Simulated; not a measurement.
Crystal: LaSi3Rh.

```
La Rh Si
1.0
    -2.13487    2.13487    4.93463
     2.13487   -2.13487    4.93463
     2.13487    2.13487   -4.93463
La Rh Si
1 1 3
Direct
  0.99950 0.99950 0.00000
  0.65453 0.65453 0.00000
  0.76202 0.26202 0.50000
  0.26202 0.76202 0.50000
  0.41193 0.41193 0.00000
```

The cell is a database's computed one.

Base run:

```yaml
Program: an electronic-structure code
Functional: PBEsol
Potentials_or_basis: built-in PAW
Cutoff: "420 eV (not typed: the program's choice for these potentials)"
k_mesh: 9 × 9 × 9
Occupations: fermi-dirac, width 0.05 eV
Spin: no spin polarisation
```

Its results: band gap on the k mesh none (metal or under the smearing width); pressure -2.8 GPa; largest force 0.106 eV/Å.

Problem. The run is repeated on the same cell with these changes: hubbard terms from none to La f U = 4 eV, Rh d U = 4 eV; hubbard projectors from none to ortho-atomic (the default). What comes out?

Solution. Band gap on the k mesh none (metal or under the smearing width); pressure -2.2 GPa; largest force 0.151 eV/Å.

Caveats: the PAW data sets come from PBE, with cores solved anew for the run's functional, which leaves a small shift of forces and pressure; the density of states is complete only up to the lowest level of the last band computed; the magnetic or orbital state may not be the lowest (some runs); U without spin polarisation on a metal has little footing (some runs); the U is typed as a test and isn't derived for this compound (some runs).

Of two timed runs behind this (inputs of 5 atoms), the shorter took 54 s of wall time and the longer 65 s, on one thread of Intel Xeon at 2.3 GHz. Launch command: `dft run input.yaml --threads 1 --pin off --max-ram 3584MiB --backend cpu --events-out ev --progress --plain --runs-dir out`. The hosts were shared, and the program was a development build.
